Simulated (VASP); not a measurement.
# NiO2 (P-3m1) in VASP: further runs

The runs below take NiO2 through single point, with PBE.

Program: VASP 6.6.1. These are calculated values, not measurements. Logs are shortened: lines on timing, memory, paths and dates and some standing lists are left out, and cuts for length are marked.

## (1) Starting point

The structure is trigonal, space group P-3m1 (No. 164). Conventional cell: a = 2.799 Å, b = 2.799 Å, c = 4.618 Å, α = 90.00°, β = 90.00°, γ = 120.00°. Ni (site symmetry -3m) has 6 O at 1.88 Å as nearest neighbours. O (site symmetry 3m) is surrounded by 3 Ni at 1.88 Å.

The cell comes from a database or a generator and needn't be the stable form of this composition.

## (2) Single point, PBE, collinear spin, ferromagnetic start

INCAR reads:

```
SYSTEM = NiO2
PREC = Accurate ; ENCUT = 450
EDIFF = 1E-6 ; ISMEAR = 0
SIGMA = 0.05 ; LREAL = .FALSE.
LASPH = .FALSE. ; NELM = 100
ALGO = Normal ; ISIF = 2
LWAVE = .FALSE. ; LCHARG = .FALSE.
ISPIN = 2 ; MAGMOM = 1 0 0
LORBIT = 11 ; LMAXMIX = 4
GGA = PE ; ADDGRID = .FALSE.
```

KPOINTS reads:

```
regular mesh
0
G
  5 5 3
  0 0 0
```

POSCAR reads:

```
NiO2
1.0
    2.7987818650      0.0000000000      0.0000000000
   -1.3993909325      2.4238161948      0.0000000000
    0.0000000000      0.0000000000      4.6182730000
Ni O
1 2
Direct
    0.0000000000      0.0000000000      0.5000000000
    0.3333333333      0.6666666667      0.2939610000
    0.6666666667      0.3333333333      0.7060390000
```

Potentials or basis: VASP PAW PBE potentials, release 64 (Ni, O).

Run with:

```console
> cat potpaw_PBE.64/Ni/POTCAR potpaw_PBE.64/O/POTCAR > POTCAR
> mpirun -np 1 vasp_std > vasp.out
```

OUTCAR:

```text
SYSTEM = NiO2
   PREC = Accurate
   ENCUT = 450
   EDIFF = 1E-6
   ISMEAR = 0
   LREAL = .FALSE.
   LASPH = .FALSE.
   NELM = 100
   ISIF = 2
   ISPIN = 2
   LORBIT = 11
   GGA = PE

 Found     12 irreducible k-points:

 Following reciprocal coordinates:
            Coordinates               Weight
  0.000000  0.000000  0.000000      1.000000
  0.200000  0.000000  0.000000      6.000000
  0.400000  0.000000  0.000000      6.000000
  0.200000  0.200000  0.000000      6.000000
  0.400000  0.200000  0.000000      6.000000
  0.000000  0.000000  0.333333      2.000000
   k-points           NKPTS =     12   k-points in BZ     NKDIM =     12   number of bands    NBANDS=     16
   number of dos      NEDOS =    301   number of ions     NIONS =      3
   total plane-waves  NPLWV =  12800
   dimension x,y,z NGX =    20 NGY =   20 NGZ =   32
   dimension x,y,z NGXF=    40 NGYF=   40 NGZF=   64
   ions per type =               1   2
   NGX,Y,Z   is equivalent  to a cutoff of  11.88, 11.88, 11.52 a.u.
   NGXF,Y,Z  is equivalent  to a cutoff of  23.76, 23.76, 23.04 a.u.
 SYSTEM =  NiO2
   PREC   = accura    normal or accurate (medium, high low for compatibility)
   ISTART =      0    job   : 0-new  1-cont  2-samecut
   ICHARG =      2    charge: 1-file 2-atom 10-const
   ISPIN  =      2    spin polarized calculation?
   LNONCOLLINEAR =      F non collinear calculations
   LSORBIT =      F    spin-orbit coupling
   LASPH  =      F    aspherical Exc in radial PAW
   ENCUT  =  450.0 eV  33.07 Ry    5.75 a.u.   4.84  4.84  7.99*2*pi/ulx,y,z
   NELM   =    100;   NELMIN=  2; NELMDL= -5     # of ELM steps
   EDIFF  = 0.1E-05   stopping-criterion for ELM
   LREAL  =      F    real-space projection
   EDIFFG = 0.1E-04   stopping-criterion for IOM
   NSW    =      0    number of steps for IOM
   IBRION =     -1    ionic relax: 0-MD 1-quasi-New 2-CG
   NFREE  =      0    steps in history (QN), initial steepest desc. (CG)
   ISIF   =      2    stress and relaxation
   ISYM   =      2    0-nonsym 1-usesym 2-fastsym
   POTIM  = 0.5000    time-step for ionic-motion
   TEBEG  =    0.0;   TEEND  =   0.0 temperature during run
   PSTRESS=    0.0 pullay stress
   NELECT =      22.0000    total number of electrons
   NUPDOWN=      -1.0000    fix difference up-down
   EMIN   =  10.00;   EMAX   =-10.00  energy-range for DOS
   EFERMI =   0.00;   METHOD = LEGACY
   ISMEAR =     0;   SIGMA  =   0.05  broadening in eV -4-tet -1-fermi 0-gaus
   EFERMI_NEDOS =   21; number of points for ismear=-14 and -15
   IALGO  =     38    algorithm
   IMIX   =      4    mixing-type and parameters
     AMIX     =   0.40;   BMIX     =  1.00
     AMIX_MAG =   1.60;   BMIX_MAG =  1.00
  volume/ion in A,a.u.               =      10.44        70.47
  Fermi-wavevector in a.u.,A,eV,Ry     =   1.455123  2.749783 28.808732  2.117382
  Thomas-Fermi vector in A             =   2.572194
   LORBIT       =     11    0 simple, 1 ext, 2 COOP (PROOUT), +10 PAW based schemes
   GGA     = PE    functional components
   LHFCALC =     F    Hartree Fock is set to
   AEXX    =    0.0000 exact exchange contribution
   IVDW    =     0    specifies the selected vdW correction
   LEPSILON=     F    determine dielectric tensor
   LRPA    =     F    only Hartree local field effects (RPA)
 spin polarized calculation
 Gauss-broadening in eV      SIGMA  =   0.05
  energy-cutoff  :      450.00
  volume of cell :       31.33
 maximum number of plane-waves:       699
 NGX is ok and might be reduce to    20
   NGX =  9   NGY =  9   NGZ = 15

 number of electron      22.0000015 magnetization       0.0000493

 number of electron      22.0000015 magnetization      -0.0000023

 Free energy of the ion-electron system (eV)
  ---------------------------------------------------
  ext. energy  EPLUGINS =         0.00000000
  ---------------------------------------------------
  free energy    TOTEN  =       -17.37645557 eV

  energy without entropy =      -17.37645557  energy(sigma->0) =      -17.37645557

 E-fermi :   2.8571     XC(G=0): -10.7904

 val. band max:        2.6413794258   @ k =   0.2000   0.0000   0.3333
 cond. band min:       3.8492043361   @ k =   0.2000   0.0000   0.3333
 fundamental gap:      1.2078249103
 Fermi energy:         2.8570718065

 spin component 1

 k-point     1 :       0.0000    0.0000    0.0000
  band No.  band energies     occupation
      1     -16.8567      1.00000
      2     -14.4571      1.00000
      3      -3.0261      1.00000
      4      -2.7200      1.00000
      5      -2.7200      1.00000
      6       0.6055      1.00000
      7       0.6055      1.00000
      8       1.6746      1.00000
      9       1.6746      1.00000
     10       2.0005      1.00000
     11       2.2959      1.00000
     12       4.8563      0.00000
     13       4.8563      0.00000
     14      10.4684      0.00000
     15      13.9126      0.00000
     16      17.6978      0.00000

 k-point     2 :       0.2000    0.0000    0.0000
  band No.  band energies     occupation
      1     -16.3655      1.00000
      2     -14.4916      1.00000
      3      -2.8373      1.00000
      4      -2.4499      1.00000
      5      -2.4328      1.00000
      6      -0.8331      1.00000
      7      -0.0440      1.00000
      8       1.2871      1.00000
      9       1.9590      1.00000
     10       2.2193      1.00000
     11       2.3334      1.00000
     12       4.0268      0.00000
     13       4.6855      0.00000
     14      12.0686      0.00000
     15      15.5918      0.00000
     16      17.7094      0.00000

 k-point     3 :       0.4000    0.0000    0.0000
  band No.  band energies     occupation
      1     -15.3392      1.00000
      2     -14.6789      1.00000
      3      -3.4796      1.00000
      4      -2.0667      1.00000
      5      -2.0082      1.00000
      6      -1.1678      1.00000
      7      -0.1756      1.00000
      8       0.6708      1.00000
      9       1.2895      1.00000
     10       1.3122      1.00000
     11       1.8421      1.00000
     12       4.1448      0.00000
     13       4.7687      0.00000
     14      14.6110      0.00000
     15      16.4768      0.00000
     16      17.2992      0.00000

 k-point     4 :       0.2000    0.2000    0.0000
  band No.  band energies     occupation
      1     -15.6082      1.00000
      2     -14.5809      1.00000
      3      -2.7107      1.00000
      4      -2.5868      1.00000
      5      -1.8443      1.00000
      6      -1.2811      1.00000
      7      -1.0226      1.00000
      8       1.1010      1.00000
      9       1.2375      1.00000
     10       1.8018      1.00000
     11       2.4599      1.00000
     12       4.0991      0.00000
     13       4.1832      0.00000
     14      14.2121      0.00000
     15      17.6133      0.00000
     16      17.7740      0.00000

 k-point     5 :       0.4000    0.2000    0.0000
  band No.  band energies     occupation
      1     -14.9211      1.00000
      2     -14.7962      1.00000
      3      -3.2962      1.00000
      4      -2.6053      1.00000
      5      -1.5412      1.00000
      6      -1.0109      1.00000
      7      -0.8289      1.00000
      8       0.2430      1.00000
      9       1.0190      1.00000
     10       1.5750      1.00000
     11       2.1154      1.00000
     12       4.1013      0.00000
     13       4.1924      0.00000
     14      16.5238      0.00000
     15      16.5857      0.00000
     16      17.5133      0.00000

 k-point     6 :       0.0000    0.0000    0.3333
  band No.  band energies     occupation
      1     -16.7737      1.00000
      2     -14.5990      1.00000
      3      -2.7130      1.00000
      4      -2.7130      1.00000
      5      -2.5337      1.00000
      6       0.6036      1.00000
      7       0.6036      1.00000
      8       1.0135      1.00000
      9       1.6475      1.00000
     10       1.6475      1.00000
     11       2.5766      1.00000
     12       4.8880      0.00000
     13       4.8880      0.00000
     14      11.6391      0.00000
     15      13.4450      0.00000
     16      17.1636      0.00000

 [... further k-points ...]

 spin component 2

 k-point     1 :       0.0000    0.0000    0.0000
  band No.  band energies     occupation
      1     -16.8567      1.00000
      2     -14.4571      1.00000
      3      -3.0261      1.00000
      4      -2.7200      1.00000
      5      -2.7200      1.00000
      6       0.6056      1.00000
      7       0.6056      1.00000
      8       1.6746      1.00000
      9       1.6746      1.00000
     10       2.0005      1.00000
     11       2.2960      1.00000
     12       4.8564      0.00000
     13       4.8564      0.00000
     14      10.4684      0.00000
     15      13.9126      0.00000
     16      17.6978      0.00000

 k-point     2 :       0.2000    0.0000    0.0000
  band No.  band energies     occupation
      1     -16.3655      1.00000
      2     -14.4916      1.00000
      3      -2.8373      1.00000
      4      -2.4499      1.00000
      5      -2.4328      1.00000
      6      -0.8330      1.00000
      7      -0.0439      1.00000
      8       1.2872      1.00000
      9       1.9591      1.00000
     10       2.2193      1.00000
     11       2.3334      1.00000
     12       4.0268      0.00000
     13       4.6855      0.00000
     14      12.0687      0.00000
     15      15.5918      0.00000
     16      17.7095      0.00000

 k-point     3 :       0.4000    0.0000    0.0000
  band No.  band energies     occupation
      1     -15.3392      1.00000
      2     -14.6789      1.00000
      3      -3.4796      1.00000
      4      -2.0667      1.00000
      5      -2.0081      1.00000
      6      -1.1678      1.00000
      7      -0.1755      1.00000
      8       0.6708      1.00000
      9       1.2896      1.00000
     10       1.3123      1.00000
     11       1.8422      1.00000
     12       4.1449      0.00000
     13       4.7687      0.00000
     14      14.6110      0.00000
     15      16.4768      0.00000
     16      17.2992      0.00000

 k-point     4 :       0.2000    0.2000    0.0000
  band No.  band energies     occupation
      1     -15.6082      1.00000
      2     -14.5809      1.00000
      3      -2.7107      1.00000
      4      -2.5868      1.00000
      5      -1.8443      1.00000
      6      -1.2811      1.00000
      7      -1.0226      1.00000
      8       1.1010      1.00000
      9       1.2376      1.00000
     10       1.8019      1.00000
     11       2.4600      1.00000
     12       4.0991      0.00000
     13       4.1832      0.00000
     14      14.2121      0.00000
     15      17.6133      0.00000
     16      17.7741      0.00000

 k-point     5 :       0.4000    0.2000    0.0000
  band No.  band energies     occupation
      1     -14.9211      1.00000
      2     -14.7962      1.00000
      3      -3.2962      1.00000
      4      -2.6052      1.00000
      5      -1.5411      1.00000
      6      -1.0109      1.00000
      7      -0.8289      1.00000
      8       0.2430      1.00000
      9       1.0192      1.00000
     10       1.5751      1.00000
     11       2.1155      1.00000
     12       4.1013      0.00000
     13       4.1924      0.00000
     14      16.5238      0.00000
     15      16.5857      0.00000
     16      17.5134      0.00000

 k-point     6 :       0.0000    0.0000    0.3333
  band No.  band energies     occupation
      1     -16.7737      1.00000
      2     -14.5990      1.00000
      3      -2.7130      1.00000
      4      -2.7130      1.00000
      5      -2.5337      1.00000
      6       0.6037      1.00000
      7       0.6037      1.00000
      8       1.0135      1.00000
      9       1.6475      1.00000
     10       1.6475      1.00000
     11       2.5767      1.00000
     12       4.8880      0.00000
     13       4.8880      0.00000
     14      11.6391      0.00000
     15      13.4450      0.00000
     16      17.1636      0.00000

 [... further k-points ...]

------------------------ aborting loop because EDIFF is reached ----------------------------------------

  FORCE on cell =-STRESS in cart. coord.  units (eV):
  Direction    XX          YY          ZZ          XY          YZ          ZX
  --------------------------------------------------------------------------------------
  -------------------------------------------------------------------------------------
  Total        0.6512357      0.6512357     -0.0348262      0.0000000      0.0000000      0.0000000
  in kB       33.3043092     33.3043092     -1.7810196      0.0000000      0.0000000      0.0000000
  external PRESSURE =      21.6091996 kB  Pullay stress =       0.0000000 kB

 VOLUME and BASIS-vectors are now :
 -----------------------------------------------------------------------------
  energy-cutoff  :      450.00
  volume of cell :       31.33
      direct lattice vectors                 reciprocal lattice vectors
     2.798781865  0.000000000  0.000000000     0.357298299  0.206286269  0.000000000
    -1.399390933  2.423816195  0.000000000     0.000000000  0.412572538  0.000000000
     0.000000000  0.000000000  4.618273000     0.000000000  0.000000000  0.216531158

 POSITION                                       TOTAL-FORCE (eV/Angst)
 -----------------------------------------------------------------------------------
      0.00000      0.00000      2.30914         0.000000      0.000000      0.000000
     -0.00000      1.61588      1.35759         0.000000     -0.000000     -0.018692
      1.39939      0.80794      3.26068        -0.000000      0.000000      0.018692
 -----------------------------------------------------------------------------------
    total drift:                                0.000000     -0.000000      0.000000

  FREE ENERGIE OF THE ION-ELECTRON SYSTEM (eV)
  ---------------------------------------------------
  free  energy   TOTEN  =       -17.3764555722 eV

  energy  without entropy=      -17.3764555722  energy(sigma->0) =      -17.37645557

 total charge

# of ion       s       p       d       tot
------------------------------------------
    1        0.504   0.798   8.209   9.511
    2        1.604   3.325   0.000   4.929
    3        1.604   3.325   0.000   4.929
--------------------------------------------------
tot          3.712   7.448   8.209  19.369

 magnetization (x)

# of ion       s       p       d       tot
------------------------------------------
    1        0.000   0.000   0.000   0.000
    2       -0.000  -0.000   0.000  -0.000
    3       -0.000  -0.000   0.000  -0.000
--------------------------------------------------
tot         -0.000  -0.000   0.000  -0.000
```

It took 12 s on 1 thread of Intel Xeon Platinum 8375C at 2.90GHz (Ice Lake), shared host; peak memory 0.14 GiB.

The run converged, but some of its settings lie outside the range that counts as converged, so its numbers aren't taken as properties of the crystal.

What came out:

```yaml
Free_energy: -17.3765 eV
Largest_force: 0.019 eV/Å
Band_gap_on_the_k_mesh: 1.21 eV, direct
Net_moment: 0.00 μB per cell
Valence_electrons_inside_the_program's_atomic_spheres: Ni 9.51; O 4.93
```

Caveat: the k mesh is coarse (spacing up to 0.52 Å⁻¹), so the values aren't converged; the cutoff is under 1.25 times the usual one of these potentials, so pressure, stress and relaxed cells hold a basis-set (Pulay) error; an odd mesh through Γ misses points on the zone boundary, where band edges often lie.

## (3) Single point, PBE, collinear spin, ferromagnetic start

INCAR is that of step 2.

KPOINTS is that of step 2.

POSCAR reads:

```
NiO2
1.0
    2.7987818650      0.0000000000      0.0000000000
   -1.3993909325      2.4238161948      0.0000000000
    0.0000000000      0.0000000000      4.6182730000
Ni O
1 2
Direct
    0.0014960000      0.0073980000      0.4971890000
    0.3507170000      0.6562750000      0.3013340000
    0.6757800000      0.3073670000      0.7133600000
```

Potentials or basis: VASP PAW PBE potentials, release 64 (Ni, O).

Run with:

```console
> cat potpaw_PBE.64/Ni/POTCAR potpaw_PBE.64/O/POTCAR > POTCAR
> mpirun -np 1 vasp_std > vasp.out
```

Wall time 33 s (1 thread of Intel Xeon Platinum 8375C at 2.90GHz (Ice Lake), shared host); peak memory 0.15 GiB.

The run converged, but some of its settings lie outside the range that counts as converged, so its numbers aren't taken as properties of the crystal.

Results:

```
Free energy                                           : -17.2377 eV
Largest force                                         : 2.584 eV/Å
Band gap on the k mesh                                : 1.12 eV, direct
Net moment                                            : 0.00 μB per cell
Valence electrons inside the program's atomic spheres : Ni 9.54; O 4.95, 4.91
```

Caveat: the k mesh is coarse (spacing up to 0.52 Å⁻¹), so the values aren't converged; the cutoff is under 1.25 times the usual one of these potentials, so pressure, stress and relaxed cells hold a basis-set (Pulay) error; an odd mesh through Γ misses points on the zone boundary, where band edges often lie.

## (4) For comparison

An earlier run on the cell as given: functional PBE; potentials or basis VASP PAW PBE potentials, release 64 (Ni, O); cutoff 520 eV; k mesh 11 × 11 × 6; occupations fermi-dirac, width 0.05 eV; collinear spin, ferromagnetic start; starting moments [1.0, 0.0, 0.0] μB.

* Pressure: 3.6 GPa
* Largest force: 0.031 eV/Å
* Band gap on the k mesh: 0.93 eV, indirect (least direct gap 1.19 eV)
* Net moment: 0.00 μB per cell
* Valence electrons inside the program's atomic spheres: Ni 9.51; O 4.92
